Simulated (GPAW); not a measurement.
# ZnSe (Stilleite) (F-43m) in GPAW: a series of runs, part 2 of 3

GPAW 26.7.0. The steps go on from the part before.

**4. Equation of state, RPBE+D3(BJ)**

File run.py:

```python
import spglib
from ase import Atoms
from ase.calculators.mixing import SumCalculator
from ase.eos import EquationOfState
from ase.io import Trajectory, read
from ase.units import GPa
from dftd3.ase import DFTD3
from gpaw import GPAW, PW

atoms = read('ZnSe.cif')
cell, positions, numbers = spglib.find_primitive(
    (atoms.cell[:], atoms.get_scaled_positions(), atoms.numbers), symprec=1e-4)
atoms = Atoms(numbers, cell=cell, scaled_positions=positions, pbc=True)

traj = Trajectory('eos.traj', 'w')
volumes, energies = [], []
for x in [0.94, 0.96, 0.98, 1.0, 1.02, 1.04, 1.06]:
    a = atoms.copy()
    a.set_cell(atoms.cell * x**(1 / 3), scale_atoms=True)
    calc = GPAW(mode=PW(600),
                xc='RPBE',
                kpts={'size': (7, 7, 7), 'gamma': True},
                occupations={'name': 'fermi-dirac', 'width': 0.05},
                nbands=18,
                convergence={'density': 1e-05, 'energy': 1e-05},
                maxiter=150,
                txt=f'eos-{x:.2f}.txt')
    a.calc = SumCalculator([calc, DFTD3(method='rpbe', damping='d3bj')])
    energies.append(a.get_potential_energy())
    volumes.append(a.get_volume())
    p = -a.get_stress()[:3].mean() / GPa
    calc.write(f'eos-{x:.2f}.gpw')
    traj.write(a)
    print(f'{x:.2f} {volumes[-1]:10.4f} A^3 {energies[-1]:14.6f} eV {p:9.3f} GPa', flush=True)

v0, e0, B = EquationOfState(volumes, energies, eos='birchmurnaghan').fit()
print(f'V0 = {v0:.4f} A^3, E0 = {e0:.6f} eV, B0 = {B / GPa:.2f} GPa')
```

File ZnSe.cif:

```cif
data_ZnSe
_cell_length_a 5.66760000
_cell_length_b 5.66760000
_cell_length_c 5.66760000
_cell_angle_alpha 90.00000000
_cell_angle_beta 90.00000000
_cell_angle_gamma 90.00000000
_space_group_name_H-M_alt 'F-43m'
_space_group_name_Hall 'F -4 2 3'
_space_group_IT_number 216
loop_
_space_group_symop_operation_xyz
'x,y,z'
'y,-x,-z'
'-x,-y,z'
'-y,x,-z'
'x,-y,-z'
'y,x,z'
'-x,y,-z'
'-y,-x,z'
'z,x,y'
'-z,y,-x'
'z,-x,-y'
'-z,-y,x'
'-z,x,-y'
'z,y,x'
'-z,-x,y'
'z,-y,-x'
'y,z,x'
'-x,-z,y'
'-y,z,-x'
'x,-z,-y'
'-y,-z,x'
'x,z,y'
'y,-z,-x'
'-x,z,-y'
'x,y+1/2,z+1/2'
'y,-x+1/2,-z+1/2'
'-x,-y+1/2,z+1/2'
'-y,x+1/2,-z+1/2'
'x,-y+1/2,-z+1/2'
'y,x+1/2,z+1/2'
'-x,y+1/2,-z+1/2'
'-y,-x+1/2,z+1/2'
'z,x+1/2,y+1/2'
'-z,y+1/2,-x+1/2'
'z,-x+1/2,-y+1/2'
'-z,-y+1/2,x+1/2'
'-z,x+1/2,-y+1/2'
'z,y+1/2,x+1/2'
'-z,-x+1/2,y+1/2'
'z,-y+1/2,-x+1/2'
'y,z+1/2,x+1/2'
'-x,-z+1/2,y+1/2'
'-y,z+1/2,-x+1/2'
'x,-z+1/2,-y+1/2'
'-y,-z+1/2,x+1/2'
'x,z+1/2,y+1/2'
'y,-z+1/2,-x+1/2'
'-x,z+1/2,-y+1/2'
'x+1/2,y,z+1/2'
'y+1/2,-x,-z+1/2'
'-x+1/2,-y,z+1/2'
'-y+1/2,x,-z+1/2'
'x+1/2,-y,-z+1/2'
'y+1/2,x,z+1/2'
'-x+1/2,y,-z+1/2'
'-y+1/2,-x,z+1/2'
'z+1/2,x,y+1/2'
'-z+1/2,y,-x+1/2'
'z+1/2,-x,-y+1/2'
'-z+1/2,-y,x+1/2'
'-z+1/2,x,-y+1/2'
'z+1/2,y,x+1/2'
'-z+1/2,-x,y+1/2'
'z+1/2,-y,-x+1/2'
'y+1/2,z,x+1/2'
'-x+1/2,-z,y+1/2'
'-y+1/2,z,-x+1/2'
'x+1/2,-z,-y+1/2'
'-y+1/2,-z,x+1/2'
'x+1/2,z,y+1/2'
'y+1/2,-z,-x+1/2'
'-x+1/2,z,-y+1/2'
'x+1/2,y+1/2,z'
'y+1/2,-x+1/2,-z'
'-x+1/2,-y+1/2,z'
'-y+1/2,x+1/2,-z'
'x+1/2,-y+1/2,-z'
'y+1/2,x+1/2,z'
'-x+1/2,y+1/2,-z'
'-y+1/2,-x+1/2,z'
'z+1/2,x+1/2,y'
'-z+1/2,y+1/2,-x'
'z+1/2,-x+1/2,-y'
'-z+1/2,-y+1/2,x'
'-z+1/2,x+1/2,-y'
'z+1/2,y+1/2,x'
'-z+1/2,-x+1/2,y'
'z+1/2,-y+1/2,-x'
'y+1/2,z+1/2,x'
'-x+1/2,-z+1/2,y'
'-y+1/2,z+1/2,-x'
'x+1/2,-z+1/2,-y'
'-y+1/2,-z+1/2,x'
'x+1/2,z+1/2,y'
'y+1/2,-z+1/2,-x'
'-x+1/2,z+1/2,-y'
loop_
_atom_site_label
_atom_site_type_symbol
_atom_site_symmetry_multiplicity
_atom_site_Wyckoff_symbol
_atom_site_fract_x
_atom_site_fract_y
_atom_site_fract_z
_atom_site_occupancy
Se1 Se 4 c 0.2500000000 0.2500000000 0.2500000000 1
Zn1 Zn 4 a 0.0000000000 0.0000000000 0.0000000000 1
```

Potentials or basis: the program's PAW data sets (release 1.2.1) made for this functional, pw.

Started as:

```bash
> OMP_NUM_THREADS=1 python run.py
```

The log of the run:

```text
__  _  _
 | _ |_)|_||  |
 |__||  | ||/\| - 26.7.0

Input parameters:
  mode=PW(ecut=600.0),
  convergence={'density': 1e-05, 'energy': 1e-05},
  kpts=MonkhorstPack(size=(7, 7, 7), gamma=True),
  maxiter=150,
  nbands=18,
  occupations=Occupations(name='fermi-dirac', width=0.05),
  xc=XC(name='RPBE')

Diagonalizing LCAO Hamiltonian
Converting LCAO to pw mode

           Se

       Zn

Atoms  # Å, Bohr magnetons
|   | symbol |        x |        y |        z |    initial magnetic moments |
|---|--------|----------|----------|----------|-----------------------------|
| 0 |     Se | 1.387976 | 1.387976 | 1.387976 | ( 0.0000,  0.0000,  0.0000) |
| 1 |     Zn | 0.000000 | 0.000000 | 0.000000 | ( 0.0000,  0.0000,  0.0000) |

Unit cell  # Å
| periodic |        x |        y |        z |  lengths |    angles |
|----------|----------|----------|----------|----------|-----------|
|      yes | 0.000000 | 2.775951 | 2.775951 | 3.925788 | 60.000000 |
|      yes | 2.775951 | 0.000000 | 2.775951 | 3.925788 | 60.000000 |
|      yes | 2.775951 | 2.775951 | 0.000000 | 3.925788 | 60.000000 |

Number of symmetries: 24
Symmetry operations  # r_c * U_cc + t_c -> r_c
|    | kind |            matrix            |
|----|------|------------------------------|
|  0 |  E   |  1, 0, 0,  0, 1, 0,  0, 0, 1 |
|  1 |  σ   |  1, 0, 0,  0, 0, 1,  0, 1, 0 |
|  2 |  σ   |  1, 0,-1,  0, 1,-1,  0, 0,-1 |
|  3 |  C3  |  1, 0,-1,  0, 0,-1,  0, 1,-1 |
|  4 |  C3  |  1,-1, 0,  0,-1, 1,  0,-1, 0 |
|  5 |  σ   |  1,-1, 0,  0,-1, 0,  0,-1, 1 |
|  6 |  σ   |  0, 1, 0,  1, 0, 0,  0, 0, 1 |
|  7 |  C3  |  0, 1, 0,  0, 0, 1,  1, 0, 0 |
|  8 |  C2  |  0, 1,-1,  1, 0,-1,  0, 0,-1 |
[... 142 lines left out ...]
- Maximum integral of absolute [dens]ity change: 1e-05 electrons / valence electron
- Maximum [total energy] change in last 3 cyles: 1e-05 eV / valence electron
- Maximum integral of absolute [eigenst]ate change: 4e-08 eV^2 / valence electron
maximum number of iterations: 150

SCF iterations
|iter     | |      energy | eigst |  dens |
|---------|-|-------------|-------|-------|
|iter:   1| |   -5.511218 | -0.17 |       |
|iter:   2| |   -5.455592 | -2.20 | -1.23 |
|iter:   3| |   -5.282081 | -1.65 | -1.28 |
|iter:   4| |   -5.287087 | -2.57 | -1.82 |
|iter:   5| |   -5.289599 | -3.49 | -2.28 |
|iter:   6| |   -5.289736 | -4.12 | -2.86 |
|iter:   7| |   -5.289801 | -4.59 | -3.37 |
|iter:   8| |   -5.289807c| -5.37 | -3.92 |
|iter:   9| |   -5.289807c| -7.60c| -4.79 |
|iter:  10| |   -5.289807c| -7.56c| -5.25c|

Converged in 10 steps
Energy contributions relative to reference atoms: (reference = -114977.003845)

Energy contributions:
  Kinetic:          17.933045
  Coulomb:         -14.854598
  Zero:             -0.053156
  External:          0.000000
  Xc:               -8.315098
  Entropy:          -0.000000
  Spinorbit:         0.000000
  ----------------------------
  Free energy:      -5.289807
  Extrapolated:     -5.289807

dipole moment: (-14.243980, -14.243980, -14.243980)  # |e|*Ang

Fermi level: 5.556
Eigenvalues  # (at kpt = [0.000, 0.000, 0.000])
| band index |      eig [eV] | occ [0-2] |
|------------|---------------|-----------|
|          0 |        -8.943 |     2.000 |
|          1 |        -2.061 |     2.000 |
|          2 |        -2.061 |     2.000 |
|          3 |        -2.061 |     2.000 |
|          4 |        -1.640 |     2.000 |
|          5 |        -1.640 |     2.000 |
[... 10 lines left out ...]
|         16 |        18.025 |     0.000 |
|         17 |        18.025 |     0.000 |

Gap: 1.716 eV
Transition (v -> c):
  (s=0, k=0, n=8, [0.00, 0.00, 0.00]) -> (s=0, k=0, n=9, [0.00, 0.00, 0.00])
No difference between direct/indirect transitions

Stress tensor  # eV/Ang^3
|         x |         y |         z |
|-----------|-----------|-----------|
| -0.059159 | -0.000000 | -0.000000 |
| -0.000000 | -0.059159 |  0.000000 |
| -0.000000 |  0.000000 | -0.059159 |

# Writing to eos-0.94.gpw (mode='')
```

eos-0.96.txt:

```text
SCF iterations
|iter     | |      energy | eigst |  dens |
|---------|-|-------------|-------|-------|
|iter:   1| |   -5.561967 | -0.15 |       |
|iter:   2| |   -5.506153 | -2.20 | -1.23 |
|iter:   3| |   -5.331451 | -1.64 | -1.27 |
|iter:   4| |   -5.335927 | -2.56 | -1.82 |
|iter:   5| |   -5.338299 | -3.49 | -2.28 |
[... 43 lines left out ...]
|         16 |        17.743 |     0.000 |
|         17 |        17.743 |     0.000 |

Gap: 1.629 eV
Transition (v -> c):
  (s=0, k=0, n=8, [0.00, 0.00, 0.00]) -> (s=0, k=0, n=9, [0.00, 0.00, 0.00])
No difference between direct/indirect transitions

Stress tensor  # eV/Ang^3
|         x |         y |         z |
|-----------|-----------|-----------|
| -0.047751 |  0.000000 | -0.000000 |
|  0.000000 | -0.047751 |  0.000000 |
| -0.000000 |  0.000000 | -0.047751 |

# Writing to eos-0.96.gpw (mode='')
```

Results:

- Equilibrium volume: 20.89 Å³/atom (rough: see the caveat)
- Bulk modulus: 74 GPa (rough)

Energy against volume, from the lowest point:
```
volume (Å³/atom)  energy (meV/atom)
          21.391               0.00
          21.846               6.65
          22.301              16.88
          22.757              30.32
          23.212              46.58
          23.667              65.38
          24.122              86.45
```

Caveat: the minimum lies near or beyond the end of the volumes run.

**5. Band structure, PBE**

File run.py:

```python
from ase.dft.bandgap import bandgap
from ase.io import read, write
from ase.units import GPa
from gpaw import GPAW, PW, setup_paths

setup_paths.insert(0, '.')

atoms = read('ZnSe.cif')

calc = GPAW(mode=PW(600),
            xc='PBE',
            kpts={'size': (7, 7, 7), 'gamma': True},
            occupations={'name': 'fermi-dirac', 'width': 0.05},
            nbands=18,
            convergence={'density': 1e-05, 'energy': 1e-05},
            maxiter=150,
            txt='gpaw.txt')
atoms.calc = calc
energy = atoms.get_potential_energy()
forces = atoms.get_forces()
stress = atoms.get_stress()
calc.write('gs.gpw')
write('result.traj', atoms)
print(f'Energy: {energy:.6f} eV')
print('Forces (eV/A):')
print(forces.round(4))
print('Stress (GPa):', (stress / GPa).round(3))
print('Fermi level:', round(calc.get_fermi_level(), 4), 'eV')
print(f'Gap: {bandgap(calc)[0]:.4f} eV, direct: {bandgap(calc, direct=True)[0]:.4f} eV')

path = atoms.cell.bandpath('GXWKGLUWLK,UX', npoints=100, eps=1e-4)
bs_calc = calc.fixed_density(kpts=path, symmetry='off', nbands=29,
                             convergence={'bands': 'CBM+6.0', 'eigenstates': 1e-6}, txt='bands.txt')
bs = bs_calc.band_structure()
bs.write('bs.json')
print(f'Gap on the path: {bandgap(bs_calc)[0]:.4f} eV')
```

File ZnSe.cif:

```cif
data_ZnSe
_cell_length_a 4.00759839
_cell_length_b 4.00759839
_cell_length_c 4.00759839
_cell_angle_alpha 60.00000000
_cell_angle_beta 60.00000000
_cell_angle_gamma 60.00000000
_space_group_name_H-M_alt 'P1'
_space_group_name_Hall 'P 1'
_space_group_IT_number 1
loop_
_space_group_symop_operation_xyz
'x,y,z'
loop_
_atom_site_label
_atom_site_type_symbol
_atom_site_symmetry_multiplicity
_atom_site_Wyckoff_symbol
_atom_site_fract_x
_atom_site_fract_y
_atom_site_fract_z
_atom_site_occupancy
Se1 Se 1 a 0.7500000000 0.7500000000 0.7500000000 1
Zn1 Zn 1 a 0.0000000000 0.0000000000 0.0000000000 1
```

Potentials or basis: PAW data sets generated in the run's folder for this functional, pw.

Started as:

```bash
> gpaw-setup -f PBE Se Zn
> OMP_NUM_THREADS=1 python run.py
```

Results (log left out):

```yaml
Free_energy: -6.0986 eV
Pressure: 2.1 GPa
Band_gap_on_the_k_mesh: 1.30 eV, direct
Band_gap_along_the_path: 1.30 eV, direct
```

Levels at the corners of the path, in eV from the valence-band top:
```csv
point,band 5,band 6,band 7,band 8,band 9,band 10,band 11,band 12,band 13
Γ,-6.15,-6.15,0.00,0.00,0.00,1.30,5.81,5.81,5.81
X,-6.10,-5.97,-4.74,-2.18,-2.18,2.99,3.47,10.73,11.25
W,-6.18,-5.85,-4.68,-2.76,-2.66,5.48,5.56,6.97,7.72
K,-6.13,-5.88,-4.71,-3.08,-1.79,3.59,5.60,9.05,9.27
Γ,-6.15,-6.15,0.00,0.00,0.00,1.30,5.81,5.81,5.81
L,-6.13,-5.99,-5.22,-0.87,-0.87,2.55,6.39,6.39,8.57
U,-6.13,-5.88,-4.71,-3.08,-1.79,3.59,5.60,9.05,9.27
W,-6.18,-5.85,-4.68,-2.76,-2.66,5.48,5.56,6.97,7.72
L,-6.13,-5.99,-5.22,-0.87,-0.87,2.55,6.39,6.39,8.57
K,-6.13,-5.88,-4.71,-3.08,-1.79,3.59,5.60,9.05,9.27
U,-6.13,-5.88,-4.71,-3.08,-1.79,3.59,5.60,9.05,9.27
X,-6.10,-5.97,-4.74,-2.18,-2.18,2.99,3.47,10.73,11.25
```

[end of part 2 of 3]
